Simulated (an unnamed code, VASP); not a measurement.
## NiO2 in VASP and in the unnamed code

```
O Ni
1.0
     2.81118    0.00000    0.00000
    -1.40559    2.43454    0.00000
     0.00000    0.00000   21.28234
O Ni
4 2
Direct
  0.99663 0.99327 0.21144
  0.66330 0.32659 0.30030
  0.99663 0.49326 0.42012
  0.66329 0.82659 0.50898
  0.32997 0.65993 0.25587
  0.32996 0.15992 0.46455
```

Alike in both runs: task single point; functional PBE; dispersion D3(BJ); k mesh 12 × 12 × 1; occupations gaussian, width 0.05 eV; no spin polarisation.

|  | VASP | unnamed code |
| --- | --- | --- |
| version | VASP 6.6.1 | unnamed code |
| potentials or method | VASP PAW PBE potentials, release 64 (O, Ni) | scalar-relativistic, plane waves, PAW |
| plane-wave cutoff (eV) | 520 | 420 |
| valence electrons in the cell | 44 | 60 |

|  | VASP | unnamed code | unnamed code less VASP |
| --- | --- | --- | --- |
| gap on the k mesh at the Fermi level (eV) | 0.98 | 1.01 | +0.032 |
| least direct gap on the mesh (eV) | 1.23 | 1.26 | +0.029 |
| rms of the force components (eV/Å) | 0.040 | 0.051 | +0.0114 |

The two sets of potentials don't hold the same shells in valence. The unnamed code warned: «structure_snapped_to_symmetry».

Spin polarisation is off, so any magnetic state and its effect on volume and gap are missing.

Run times:

- unnamed code: 25 s of wall time on 1 thread of an Intel Xeon Platinum 8488C (Sapphire Rapids), started by `dft run input.yaml --threads 1 --pin off --max-ram 3072MiB --backend cpu --events-out ev --progress --plain --runs-dir out`.

Each run was timed once on a shared host, so it is rough. A run may also have computed things that aren't shown. The unnamed code was a development build. These times show the scale of the cost.
